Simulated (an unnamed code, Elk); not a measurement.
BePd: density and ELF between two neighbours

```xyz
2
Lattice="2.8130 0.0000 0.0000 0.0000 2.8130 0.0000 0.0000 0.0000 2.8130" Properties=species:S:1:pos:R:3 pbc="T T T"
Be    0.0000    0.0000    0.0000
Pd    1.4065    1.4065    1.4065
```

Atom numbers follow the list: Be1, Pd2.

The cell is COD entry 9008808, as deposited and not checked against the literature; nothing was relaxed.

Spin polarisation is left out, and whether a magnetic state lies lower isn't shown here.

Level of theory: DFT, PBE, all-electron APW+lo, Dirac cores, scalar-relativistic bands (Elk 11.2.3 with local patches).

Numerical set-up: a Γ-centred 12×12×12 k mesh, Fermi–Dirac smearing of 0.0544 eV, R·Kmax = 8 on the mean sphere radius, lmax = 10, no spin polarisation; the unnamed code's LAPW agrees with Elk's plain run of this crystal in finding no gap (where the two part, Elk's levels and gaps are left out).

The line runs from the nucleus of Be1 to its nearest neighbour, Pd2 or a periodic image of it, 2.436 Å away.

Sphere radii: Be 1.70, Pd 2.45 bohr.

The ELF can kink where the line crosses a sphere's surface.

Rows next to the minimum are withheld:

```csv
x (Å),density (e/Å³),ELF
0.083,68.9,1.00
0.206,11.8,1.00
0.330,2.29,0.78
1.074,0.292,0.37
1.197,0.344,0.29
1.321,0.465,0.27
1.445,0.722,0.30
1.569,1.29,0.41
1.693,2.59,0.58
1.817,5.43,0.72
1.941,10.5,0.74
2.065,17.1,0.29
2.188,76,0.54
2.312,517,0.46
```

Problem. Where is the density lowest on the line, and how low?

Solution. 0.25 e/Å³, about 0.74 Å from Be1, where the ELF is 0.20.

Wall times with 2 atoms in the input: unnamed code, 18 s, on one thread (processor not recorded). The unnamed code was a development build.
